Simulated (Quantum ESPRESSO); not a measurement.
Runs of Quantum ESPRESSO 7.5 on BaC2. It takes space group I4/mmm (No. 139, tetragonal). Conventional cell: a = 4.407 Å, b = 4.407 Å, c = 7.269 Å, α = 90.00°, β = 90.00°, γ = 90.00°. Ba (site symmetry 4/mmm) has 10 C at 3.00 to 3.18 Å as nearest neighbours. C (site symmetry 4mm) is surrounded by 1 C at 1.26 Å. The cell comes from a database or a generator and needn't be the stable form of this composition.

```tsv
level	potentials or basis	k mesh	form of the LDA correlation	pressure (GPa)	largest force (eV/Å)
LDA	GBRV 1.5 LDA	10 × 10 × 10, shifted	PZ81	-3.9	0.47
LDA	GBRV 1.5 LDA	8 × 8 × 8, shifted	PZ81	-3.9	0.47
BLYP	GBRV 1.5 PBE	6 × 6 × 6, shifted	-	1.2	0.34
LDA	GBRV 1.5 LDA	4 × 4 × 4, shifted	PZ81	-3.9	0.46
PBE	GBRV 1.5 PBE	6 × 6 × 6, shifted	-	(a)	0.10
WC	GBRV 1.5 PBE	6 × 6 × 6, shifted	-	(c)	(b)
LDA	GBRV 1.5 LDA	6 × 6 × 6, shifted	PZ81	-3.9	0.47
PBEsol	GBRV 1.5 PBEsol	6 × 6 × 6, shifted	-	-1.9	0.17
```

Alike in all rows: task dielectric tensor; no spin polarisation; cell as given; cutoff (eV) 612; smearing fermi-dirac 0.05 eV.

Fill in the values left out.

(a) -0.2; (b) 0.26; (c) -1.8.

Caveats: the cell is more than 3 GPa from zero pressure, which shifts response properties (some runs); the potentials were made for another functional, which shifts forces and pressure (some runs).

Cost: 8 timed runs behind this (inputs of 3 atoms) took 2.3 to 14 min of wall time each (median 5.5 min), on one thread of AMD EPYC 7R43 (Zen 3) or Arm Neoverse V1. The hosts were shared with other jobs.
